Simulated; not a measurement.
**TlCl: the effect of exact exchange**

The system is TlCl.

```
Tl Cl
1.0
     0.00000    3.21955    3.21955
     3.21955    0.00000    3.21955
     3.21955    3.21955    0.00000
Tl Cl
1 1
Direct
  0.00000 0.00000 0.00000
  0.50000 0.50000 0.50000
```

The cell comes from a database or a generator and needn't be the stable form of this composition.

Alike in all runs:

| Item | Value |
| --- | --- |
| Program | unnamed code |
| Task | single point |
| Functional | HSE06 form with a typed share of exact exchange |
| Potentials or basis | built-in PAW |
| Cutoff | 420 eV (not typed: the program's choice for these potentials) |
| k mesh | 4 × 4 × 4 |
| Occupations | fermi-dirac, width 0.05 eV |
| Spin | no spin polarisation |

Problem. One run gave: gap on the mesh 3.35 eV. Which exact exchange did it use?
A. 0.15
B. 0.05
C. 0.2
D. 0.4
E. 0.3

Solution. E.

```csv
exact exchange,gap on the mesh (eV)
0.05,2.57
0.1,2.72
0.15,2.88
0.2,3.03
0.25,3.19
0.3,3.35
0.4,3.67
0.5,3.99
```

Caveats: all runs use coarse meshes; spin-orbit coupling is left out, which as a rule narrows the gap of such compounds by several tenths of an eV.

A k mesh can miss the band edges.

Cost: 8 timed runs behind this (inputs of 2 atoms) took 6.1 to 11 s of wall time each (median 8.8 s), on 2 threads of Arm Neoverse V2 or Intel Xeon 6975P-C (Granite Rapids). Launch command: `dft run input.yaml --threads 2 --pin off --max-ram 5632MiB --backend cpu --events-out ev --progress --plain --runs-dir out`. The hosts were shared with other jobs. The program was a development build.
